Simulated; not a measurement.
**LaPt, one cell by several methods**

```xyz
4
Lattice="1.9925 -5.5829 0.0000 1.9925 5.5829 0.0000 0.0000 0.0000 4.5463" Properties=species:S:1:pos:R:3 pbc="T T T"
La    1.9925   -4.0686    3.4097
La    1.9925    4.0686    1.1366
Pt    1.9925   -1.0183    3.4097
Pt    1.9925    1.0183    1.1366
```

Atoms are numbered in the order listed.

The conventional cell has a = 3.985 Å, b = 11.166 Å, c = 4.546 Å, α = 90.00°, β = 90.00°, γ = 90.00°. La (atom 1) has 7 Pt at 3.05 to 3.22 Å as nearest neighbours. Pt (atom 3) is surrounded by 7 La at 3.05 to 3.22 Å and 2 Pt at 3.05 Å.

The cell is the one relaxed in the Materials Project (mp-1002104), not relaxed further here; entries there can be hypothetical.

Spin–orbit coupling is left out, though it moves levels of the heavy atoms by tenths of an eV or more.

Levels of theory: DFT, PBE, PAW with the program's default frozen-core files, scalar-relativistic; DFT, PBE, all-electron PAW with datasets made for the crystal, scalar-relativistic; DFT, PBE, all-electron LAPW, scalar-relativistic.

For PAW: a Γ-centred 10×10×8 k mesh, Fermi–Dirac smearing of 0.08 eV, cutoff 420 eV, no spin polarisation. The crystal-made all-electron datasets (AE datasets) take a cutoff of 260 eV at this cell. LAPW targets a basis error of 0.5 meV/atom. The runs share mesh, smearing and spin set-up. Plane-wave (PAW) pressures include the program's estimate of the Pulay term.

Stress and pressure are positive in compression.

No spin–orbit coupling: at heavy atoms the gradients can be off by tens of per cent for that reason.

In a metal, gradients converge slowly with the k mesh: the values move by tens of per cent from one mesh to another, at times in sign, so only the comparison on one mesh counts.

Levels count from the Fermi level.

```
                             quantity     PAW  AE datasets    LAPW
                       pressure (GPa)    1.04         1.06    1.06
                      stress xx (GPa)    1.02         1.04    1.04
                      stress zz (GPa)    1.08         1.09    1.09
               force on Pt3, y (eV/Å)  -0.027       -0.025  -0.025
       highest filled level at Γ (eV)  -2.047       -2.046  -2.046
         lowest empty level at Γ (eV)   1.192        1.195   1.195
      highest filled level at C0 (eV)  -0.472       -0.473  -0.473
        lowest empty level at C0 (eV)   0.674        0.676   0.676
       highest filled level at Y (eV)  -2.308       -2.307  -2.307
         lowest empty level at Y (eV)   0.207        0.207   0.207
field gradient Vzz at La1 (10²¹ V/m²)    2.05         2.08       –
field gradient Vzz at Pt3 (10²¹ V/m²)       ?            ?       –
```

Q: Fill in "PAW" for the row "field gradient Vzz at Pt3 (10²¹ V/m²)".

A: 11.43.

Q: Give the missing entry: row "field gradient Vzz at Pt3 (10²¹ V/m²)", column "AE datasets".

A: 11.69.

Cost: 3 timed runs behind this (inputs of 4 atoms) needed 58 s to 6.6 min of wall time each, on one thread (processor not recorded). The program was a development build.
